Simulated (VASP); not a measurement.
LaS under changes of volume

One of the cells (25.578 Å³/atom); the others are scaled copies at fixed shape and fractional positions:

```xyz
2
Lattice="0.0000 2.9464 2.9464 2.9464 0.0000 2.9464 2.9464 2.9464 0.0000" Properties=species:S:1:pos:R:3 pbc="T T T"
La    0.0000    0.0000    0.0000
S     2.9464    2.9464    2.9464
```

```yaml
Program: VASP 6.6.1
Functional: PBE
Potentials_or_basis: VASP PAW PBE potentials, release 64 (La, S)
Cutoff: 520 eV
k_mesh: 8 × 8 × 8
Occupations: fermi-dirac, width 0.05 eV
Spin: no spin polarisation
```

```tsv
volume (Å³/atom)	energy over the lowest point (meV/atom)	pressure (GPa)
23.572	37.91	7.1
24.074	19.14	4.9
24.575	6.99	2.9
25.578	0.00	-0.5
26.080	?	?
26.581	12.22	-3.3
```

What does the run at 26.080 Å³/atom give?

Energy over the lowest point 3.96 meV/atom; pressure -2.0 GPa.

Worked out: A Birch-Murnaghan fit of order 3 (a polynomial in V^(-2/3)) to the other rows has its minimum at 25.41 Å³/atom with B0 = V·E''(V) = 80 GPa and B' = 4.5. It gives 3.96 meV/atom at 26.080 Å³/atom, against the run's 3.96, and -dE/dV = -2.0 GPa, against -2.0.

Energies are extrapolated to zero smearing.

Timing: 6 timed runs behind this (PBE equation of state; inputs of 2 atoms) took 20 to 36 s of wall time each (median 28 s), on one MPI rank of Intel Xeon Platinum 8488C (Sapphire Rapids). Launch command: `mpirun -np 1 vasp_std > vasp.out`. The hosts were shared with other jobs, which can slow a run.
